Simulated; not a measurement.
Runs of the program on Ge. The structure is orthorhombic, space group Fmmm (No. 69). The conventional cell has a = 5.261 Å, b = 5.771 Å, c = 10.231 Å, α = 90.00°, β = 90.00°, γ = 90.00°. Ge (site symmetry m2m) has 5 Ge at 2.61 to 2.73 Å as nearest neighbours. Ge (site symmetry mm2) is surrounded by 6 Ge at 2.71 to 2.96 Å. This isn't the form of Ge at room conditions, which is diamond.

| task | level | potentials or basis | k mesh | cutoff (eV) | smearing | basis error allowed | mesh quality | gap on the mesh (eV) | pressure (GPa) | largest force (eV/Å) |
| --- | --- | --- | --- | --- | --- | --- | --- | --- | --- | --- |
| band structure | PBEsol | all-electron LAPW, scalar-relativistic | 7 × 7 × 7 | 247 | fermi-dirac 0.05 eV | 0.002 eV/atom | not flagged | - | -3.5 | 0.04 |
| phonons | PBEsol | all-electron LAPW, scalar-relativistic | 7 × 7 × 7 | 267 | fermi-dirac 0.05 eV | 0.002 eV/atom | not flagged | none | - | 0.04 |
| density of states | PBEsol | all-electron PAW datasets made for the crystal | 7 × 7 × 7 | 160 | fermi-dirac 0.05 eV | - | not flagged | none | -3.5 | 0.04 |
| single point | PBEsol | all-electron LAPW, scalar-relativistic | 4 × 4 × 4 | 247 | fermi-dirac 0.03 eV | 0.002 eV/atom | coarse | none | (b) | 0.18 |
| band structure | r2SCAN | all-electron LAPW, scalar-relativistic | 7 × 7 × 7 | 246 | fermi-dirac 0.05 eV | 0.002 eV/atom | not flagged | - | (a) | 0.05 |
| band structure | LDA | all-electron LAPW, scalar-relativistic | 7 × 7 × 7 | 247 | fermi-dirac 0.05 eV | 0.002 eV/atom | not flagged | - | -5.1 | 0.04 |

Alike in all rows: no spin polarisation; cell as given.

Task: Estimate the missing entries.

Result: (a) -2.5; (b) -3.6.

Caveats: some runs use coarse meshes; a metal's response needs a denser mesh (some runs); some modes are imaginary (some runs); the program warned that the printed levels may be off, so bands, gaps and densities of states are rough (some runs); the k mesh is thin for a metal, which can move the energy by tens of meV per atom (some runs).

A k mesh can miss the band edges, and the runs leave out spin-orbit coupling on Ge.

A gap of «none» marks a metal or a gap under the smearing width.

Not every run made on this cell is shown here.

Time and hardware: 6 timed runs behind this took 7.8 s to 7.7 min of wall time each (median 45 s), on 2 threads of Arm Neoverse V1. Of these: PBEsol single point (4 atoms), 7.8 s; PBEsol band structure (4 atoms), 45 s; LDA band structure (4 atoms), 46 s; r2SCAN band structure (4 atoms), 52 s; PBEsol phonon run, 7.7 min. Launch command: `dft run input.yaml --threads 2 --pin off --max-ram 8192MiB --backend cpu --events-out ev --progress --plain --runs-dir out`. The times give a sense of scale, and aren't a controlled comparison. The hosts were shared, so the times are rough. The program was a development build.
